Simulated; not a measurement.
A relaxation computed with an electronic-structure code, from input to last step.

```yaml
crystal:
  lattice:
    - [-6.0061205977, -6.0061205977, 6.0061205977]
    - [6.0061205977, -6.0061205977, -6.0061205977]
    - [6.0061205977, 6.0061205977, 6.0061205977]
  atoms:
    - { symbol: Li, position: [0.251224487, 0.7487766964, 0.751224487] }
    - { symbol: Li, position: [0.0, 0.748775513, -0.0024477906] }
    - { symbol: Li, position: [0.5024477906, 0.5024477906, 0.7512233036] }
    - { symbol: Li, position: [0.2512233036, 0.5024477906, 0.0024477906] }
    - { symbol: Li, position: [0.0, 0.4975522094, 0.248775513] }
    - { symbol: Li, position: [0.7475279112, 0.7475279112, 0.2475279112] }
    - { symbol: Li, position: [0.4975522094, 0.748775513, 0.5] }
    - { symbol: Li, position: [0.0, 0.0, 0.7524720888] }
    - { symbol: Li, position: [0.7487766964, 0.251224487, 0.751224487] }
    - { symbol: Li, position: [0.5024477906, 0.2512233036, 0.0024477906] }
    - { symbol: Li, position: [0.251224487, 0.251224487, 0.2487766964] }
    - { symbol: Li, position: [0.0, 0.2524720888, 0.5] }
    - { symbol: Li, position: [0.748775513, 0.4975522094, 0.5] }
    - { symbol: Li, position: [0.748775513, 0.0, -0.0024477906] }
    - { symbol: Li, position: [0.4975522094, 0.0, 0.248775513] }
    - { symbol: Li, position: [0.2524720888, 0.0, 0.5] }
    - { symbol: Li, position: [0.2512233036, 0.748775513, 0.248775513] }
    - { symbol: Li, position: [0.0, 0.7475279112, 0.5] }
    - { symbol: Li, position: [0.4975522094, 0.4975522094, 0.2487766964] }
    - { symbol: Li, position: [0.251224487, 0.5024477906, 0.5] }
    - { symbol: Li, position: [0.0, 0.5024477906, 0.751224487] }
    - { symbol: Li, position: [0.748775513, 0.748775513, 0.7512233036] }
    - { symbol: Li, position: [0.4975522094, 0.7487766964, -0.0024477906] }
    - { symbol: Li, position: [0.0, 0.0, 0.2475279112] }
    - { symbol: Li, position: [0.748775513, 0.2512233036, 0.248775513] }
    - { symbol: Li, position: [0.5024477906, 0.251224487, 0.5] }
    - { symbol: Li, position: [0.2524720888, 0.2524720888, 0.7524720888] }
    - { symbol: Li, position: [0.0, 0.251224487, 0.0024477906] }
    - { symbol: Li, position: [0.7487766964, 0.4975522094, -0.0024477906] }
    - { symbol: Li, position: [0.7475279112, 0.0, 0.5] }
    - { symbol: Li, position: [0.5024477906, 0.0, 0.751224487] }
    - { symbol: Li, position: [0.251224487, 0.0, 0.0024477906] }
    - { symbol: Se, position: [0.0, 0.5, 0.5] }
    - { symbol: Se, position: [0.75, 0.5, 0.75] }
    - { symbol: Se, position: [0.253542183, 0.253542183, 0.5] }
    - { symbol: Se, position: [0.0, 0.253542183, 0.753542183] }
    - { symbol: Se, position: [0.75, 0.25, 0.0] }
    - { symbol: Se, position: [0.5, 0.5, 0.0] }
    - { symbol: Se, position: [0.25, 0.5, 0.25] }
    - { symbol: Se, position: [0.746457817, 0.746457817, 0.5] }
    - { symbol: Se, position: [0.5, 0.0, 0.5] }
    - { symbol: Se, position: [0.253542183, 0.0, 0.753542183] }
    - { symbol: Se, position: [0.0, 0.0, 0.0] }
    - { symbol: Se, position: [0.746457817, 0.0, 0.246457817] }
    - { symbol: Se, position: [0.5, 0.25, 0.25] }
    - { symbol: Se, position: [0.5, 0.75, 0.75] }
    - { symbol: Se, position: [0.25, 0.75, 0.0] }
    - { symbol: Se, position: [0.0, 0.746457817, 0.246457817] }
    - { symbol: Cu, position: [0.0, 0.0, 0.5], spin: 2.0 }
  host:
    lattice:
      - [0.0, 3.0030602988, 3.0030602988]
      - [3.0030602988, 0.0, 3.0030602988]
      - [3.0030602988, 3.0030602988, 0.0]
    atoms:
      - { symbol: Li, position: [0.75, 0.75, 0.75] }
      - { symbol: Li, position: [0.25, 0.25, 0.25] }
      - { symbol: Se, position: [0.0, 0.0, 0.0] }
total_charge: 1
basis:
  ecutwfc: 420
  xc_grid: 2
kpoints:
  mp_grid: { grid: [2, 2, 2], shift: [0.5, 0.5, 0.5] }
hamiltonian:
  xc: pbe
scf:
  occupations: { method: gaussian, width: 0.01 }
output:
  forces: true
  stress: false
  eigenvalues: true
  populations: true
  charged_corrections:
    defect_position: [0.0, 0.0, 0.5]
    epsilon: [[8.208, 0.0, 0.0], [0.0, 8.208, 0.0], [0.0, 0.0, 8.208]]
  write_density: true
  write_potential: true
  elf: true
  volumetric_format: npy
magnetization:
  spin_polarized: true
relax:
  adjacent_minimum: "off"
  f_tol: 0.025
  max_steps: 45
```

```bash
dft run input.yaml --threads 4 --pin off --max-ram 6144MiB --backend cpu --events-out ev --progress --plain --runs-dir out
```

Theory: DFT PBE, scalar-relativistic, plane waves, PAW.

The cell holds a point defect: Cu interstitial, charge +1.

Of 4 frames 3 are shown, positions in Å and forces in eV/Å; the SCF threshold varies from step to step.

```xyz
49
Lattice="-6.0061 -6.0061 6.0061 6.0061 -6.0061 -6.0061 6.0061 6.0061 6.0061" Properties=species:S:1:pos:R:3:forces:R:3 pbc="T T T" step=1 free_energy_over_end_meV_per_atom=7.46
Li    7.5003   -1.4942    1.5236   -0.0685    0.0685   -0.0178
Li    4.4825   -4.5119   -4.5119    0.0178   -0.0685   -0.0685
Li    4.5119   -1.5236    4.5119    0.0685    0.0178    0.0685
Li    1.5236   -4.5119   -1.4942   -0.0178   -0.0685    0.0685
Li    4.4825   -1.4942   -1.4942    0.0178    0.0685    0.0685
Li    1.4867   -7.4928    1.4867   -0.1879    0.1879   -0.1879
Li    4.5119   -4.4825    1.4942    0.0685   -0.0178   -0.0685
Li    4.5194    4.5194    4.5194    0.1879    0.1879    0.1879
Li    1.5236   -1.4942    7.5003   -0.0178    0.0685   -0.0685
Li   -1.4942   -4.5119    1.5236    0.0685   -0.0685   -0.0178
Li    1.4942   -1.5236    1.4942   -0.0685    0.0178   -0.0685
Li    4.5194    1.4867    1.4867    0.1879   -0.1879   -0.1879
Li    1.4942   -4.4825    4.5119   -0.0685   -0.0178    0.0685
Li   -4.5119   -4.5119    4.4825   -0.0685   -0.0685    0.0178
Li   -1.4942   -1.4942    4.4825    0.0685    0.0685    0.0178
Li    1.4867    1.4867    4.5194   -0.1879   -0.1879    0.1879
Li    4.4825   -4.5119   -1.4942    0.0178   -0.0685    0.0685
Li    7.4928   -1.4867   -1.4867   -0.1879    0.1879    0.1879
Li    1.4942   -4.4825    1.4942   -0.0685   -0.0178   -0.0685
Li    4.5119   -1.5236    1.4942    0.0685    0.0178   -0.0685
Li    7.5297    1.4942    1.4942   -0.0178   -0.0685   -0.0685
Li    4.5119   -4.4825    4.5119    0.0685   -0.0178    0.0685
Li    1.4942   -7.5003   -1.5236   -0.0685    0.0685    0.0178
Li    1.4867    1.4867    1.4867   -0.1879   -0.1879   -0.1879
Li   -1.4942   -4.5119    4.4825    0.0685   -0.0685    0.0178
Li    1.4942   -1.5236    4.5119   -0.0685    0.0178    0.0685
Li    4.5194    1.4867    4.5194    0.1879   -0.1879    0.1879
Li    1.5236   -1.4942   -1.4942   -0.0178    0.0685    0.0685
Li   -1.5236   -7.5003    1.4942    0.0178    0.0685   -0.0685
Li   -1.4867   -1.4867    7.4928    0.1879    0.1879   -0.1879
Li    1.4942    1.4942    7.5297   -0.0685   -0.0685   -0.0178
Li   -1.4942   -1.4942    1.5236    0.0685    0.0685   -0.0178
Se    6.0061    0.0000    0.0000    0.0000    0.0000    0.0000
Se    3.0031   -3.0031    6.0061    0.0000    0.0000    0.0000
Se    3.0031   -0.0425    3.0031    0.0000    0.6927    0.0000
Se    6.0487    3.0031    3.0031   -0.6927    0.0000    0.0000
Se   -3.0031   -6.0061    3.0031    0.0000    0.0000    0.0000
Se    0.0000   -6.0061    0.0000    0.0000    0.0000    0.0000
Se    3.0031   -3.0031    0.0000    0.0000    0.0000    0.0000
Se    3.0031   -5.9636    3.0031    0.0000   -0.6927    0.0000
Se    0.0000    0.0000    6.0061    0.0000    0.0000    0.0000
Se    3.0031    3.0031    6.0487    0.0000    0.0000   -0.6927
Se    0.0000    0.0000    0.0000    0.0000    0.0000    0.0000
Se   -3.0031   -3.0031    5.9636    0.0000    0.0000    0.6927
Se    0.0000   -3.0031    3.0031    0.0000    0.0000    0.0000
Se    6.0061   -3.0031    3.0031    0.0000    0.0000    0.0000
Se    3.0031   -6.0061   -3.0031    0.0000    0.0000    0.0000
Se    5.9636   -3.0031   -3.0031    0.6927    0.0000    0.0000
Cu    3.0031    3.0031    3.0031    0.0000    0.0000    0.0000
49
Lattice="-6.0061 -6.0061 6.0061 6.0061 -6.0061 -6.0061 6.0061 6.0061 6.0061" Properties=species:S:1:pos:R:3:forces:R:3 pbc="T T T" step=2 free_energy_over_end_meV_per_atom=2.34
Li    7.5028   -1.4967    1.4791    0.0333   -0.0333    0.0765
Li    4.5271   -4.5094   -4.5094   -0.0765    0.0333    0.0333
Li    4.5094   -1.4791    4.5094   -0.0333   -0.0765   -0.0333
Li    1.4791   -4.5094   -1.4967    0.0765    0.0333   -0.0333
Li    4.5271   -1.4967   -1.4967   -0.0765   -0.0333   -0.0333
Li    1.4239   -7.4300    1.4239    0.1174   -0.1174    0.1174
Li    4.5094   -4.5271    1.4967   -0.0333    0.0765    0.0333
Li    4.5823    4.5823    4.5823   -0.1174   -0.1174   -0.1174
Li    1.4791   -1.4967    7.5028    0.0765   -0.0333    0.0333
Li   -1.4967   -4.5094    1.4791   -0.0333    0.0333    0.0765
Li    1.4967   -1.4791    1.4967    0.0333   -0.0765    0.0333
Li    4.5823    1.4239    1.4239   -0.1174    0.1174    0.1174
Li    1.4967   -4.5271    4.5094    0.0333    0.0765   -0.0333
Li   -4.5094   -4.5094    4.5271    0.0333    0.0333   -0.0765
Li   -1.4967   -1.4967    4.5271   -0.0333   -0.0333   -0.0765
Li    1.4239    1.4239    4.5823    0.1174    0.1174   -0.1174
Li    4.5271   -4.5094   -1.4967   -0.0765    0.0333   -0.0333
Li    7.4300   -1.4239   -1.4239    0.1174   -0.1174   -0.1174
Li    1.4967   -4.5271    1.4967    0.0333    0.0765    0.0333
Li    4.5094   -1.4791    1.4967   -0.0333   -0.0765    0.0333
Li    7.4852    1.4967    1.4967    0.0765    0.0333    0.0333
Li    4.5094   -4.5271    4.5094   -0.0333    0.0765   -0.0333
Li    1.4967   -7.5028   -1.4791    0.0333   -0.0333   -0.0765
Li    1.4239    1.4239    1.4239    0.1174    0.1174    0.1174
Li   -1.4967   -4.5094    4.5271   -0.0333    0.0333   -0.0765
Li    1.4967   -1.4791    4.5094    0.0333   -0.0765   -0.0333
Li    4.5823    1.4239    4.5823   -0.1174    0.1174   -0.1174
Li    1.4791   -1.4967   -1.4967    0.0765   -0.0333   -0.0333
Li   -1.4791   -7.5028    1.4967   -0.0765   -0.0333    0.0333
Li   -1.4239   -1.4239    7.4300   -0.1174   -0.1174    0.1174
Li    1.4967    1.4967    7.4852    0.0333    0.0333    0.0765
Li   -1.4967   -1.4967    1.4791   -0.0333   -0.0333    0.0765
Se    6.0061    0.0000    0.0000    0.0000    0.0000    0.0000
Se    3.0031   -3.0031    6.0061    0.0000    0.0000    0.0000
Se    3.0031    0.1520    3.0031    0.0000   -0.3173    0.0000
Se    5.8541    3.0031    3.0031    0.3173    0.0000    0.0000
Se   -3.0031   -6.0061    3.0031    0.0000    0.0000    0.0000
Se    0.0000   -6.0061    0.0000    0.0000    0.0000    0.0000
Se    3.0031   -3.0031    0.0000    0.0000    0.0000    0.0000
Se    3.0031   -6.1582    3.0031    0.0000    0.3173    0.0000
Se    0.0000    0.0000    6.0061    0.0000    0.0000    0.0000
Se    3.0031    3.0031    5.8541    0.0000    0.0000    0.3173
Se    0.0000    0.0000    0.0000    0.0000    0.0000    0.0000
Se   -3.0031   -3.0031    6.1582    0.0000    0.0000   -0.3173
Se    0.0000   -3.0031    3.0031    0.0000    0.0000    0.0000
Se    6.0061   -3.0031    3.0031    0.0000    0.0000    0.0000
Se    3.0031   -6.0061   -3.0031    0.0000    0.0000    0.0000
Se    6.1582   -3.0031   -3.0031   -0.3173    0.0000    0.0000
Cu    3.0031    3.0031    3.0031    0.0000    0.0000    0.0000
49
Lattice="-6.0061 -6.0061 6.0061 6.0061 -6.0061 -6.0061 6.0061 6.0061 6.0061" Properties=species:S:1:pos:R:3:forces:R:3 pbc="T T T" step=4 free_energy_over_end_meV_per_atom=0.00
Li    7.5022   -1.4960    1.5045   -0.0034    0.0034   -0.0002
Li    4.5016   -4.5101   -4.5101    0.0002   -0.0034   -0.0034
Li    4.5101   -1.5045    4.5101    0.0034    0.0002    0.0034
Li    1.5045   -4.5101   -1.4960   -0.0002   -0.0034    0.0034
Li    4.5016   -1.4960   -1.4960    0.0002    0.0034    0.0034
Li    1.4443   -7.4504    1.4443    0.0119   -0.0119    0.0119
Li    4.5101   -4.5016    1.4960    0.0034   -0.0002   -0.0034
Li    4.5619    4.5619    4.5619   -0.0119   -0.0119   -0.0119
Li    1.5045   -1.4960    7.5022   -0.0002    0.0034   -0.0034
Li   -1.4960   -4.5101    1.5045    0.0034   -0.0034   -0.0002
Li    1.4960   -1.5045    1.4960   -0.0034    0.0002   -0.0034
Li    4.5619    1.4443    1.4443   -0.0119    0.0119    0.0119
Li    1.4960   -4.5016    4.5101   -0.0034   -0.0002    0.0034
Li   -4.5101   -4.5101    4.5016   -0.0034   -0.0034    0.0002
Li   -1.4960   -1.4960    4.5016    0.0034    0.0034    0.0002
Li    1.4443    1.4443    4.5619    0.0119    0.0119   -0.0119
Li    4.5016   -4.5101   -1.4960    0.0002   -0.0034    0.0034
Li    7.4504   -1.4443   -1.4443    0.0119   -0.0119   -0.0119
Li    1.4960   -4.5016    1.4960   -0.0034   -0.0002   -0.0034
Li    4.5101   -1.5045    1.4960    0.0034    0.0002   -0.0034
Li    7.5106    1.4960    1.4960   -0.0002   -0.0034   -0.0034
Li    4.5101   -4.5016    4.5101    0.0034   -0.0002    0.0034
Li    1.4960   -7.5022   -1.5045   -0.0034    0.0034    0.0002
Li    1.4443    1.4443    1.4443    0.0119    0.0119    0.0119
Li   -1.4960   -4.5101    4.5016    0.0034   -0.0034    0.0002
Li    1.4960   -1.5045    4.5101   -0.0034    0.0002    0.0034
Li    4.5619    1.4443    4.5619   -0.0119    0.0119   -0.0119
Li    1.5045   -1.4960   -1.4960   -0.0002    0.0034    0.0034
Li   -1.5045   -7.5022    1.4960    0.0002    0.0034   -0.0034
Li   -1.4443   -1.4443    7.4504   -0.0119   -0.0119    0.0119
Li    1.4960    1.4960    7.5106   -0.0034   -0.0034   -0.0002
Li   -1.4960   -1.4960    1.5045    0.0034    0.0034   -0.0002
Se    6.0061    0.0000    0.0000    0.0000    0.0000    0.0000
Se    3.0031   -3.0031    6.0061    0.0000    0.0000    0.0000
Se    3.0031    0.0881    3.0031    0.0000   -0.0001    0.0000
Se    5.9180    3.0031    3.0031    0.0001    0.0000    0.0000
Se   -3.0031   -6.0061    3.0031    0.0000    0.0000    0.0000
Se    0.0000   -6.0061    0.0000    0.0000    0.0000    0.0000
Se    3.0031   -3.0031    0.0000    0.0000    0.0000    0.0000
Se    3.0031   -6.0942    3.0031    0.0000    0.0001    0.0000
Se    0.0000    0.0000    6.0061    0.0000    0.0000    0.0000
Se    3.0031    3.0031    5.9180    0.0000    0.0000    0.0001
Se    0.0000    0.0000    0.0000    0.0000    0.0000    0.0000
Se   -3.0031   -3.0031    6.0942    0.0000    0.0000   -0.0001
Se    0.0000   -3.0031    3.0031    0.0000    0.0000    0.0000
Se    6.0061   -3.0031    3.0031    0.0000    0.0000    0.0000
Se    3.0031   -6.0061   -3.0031    0.0000    0.0000    0.0000
Se    6.0942   -3.0031   -3.0031   -0.0001    0.0000    0.0000
Cu    3.0031    3.0031    3.0031    0.0000    0.0000    0.0000
```

It took 100 s on 4 threads of Arm Neoverse V2, with other jobs on the host, peak memory 3.5 GiB.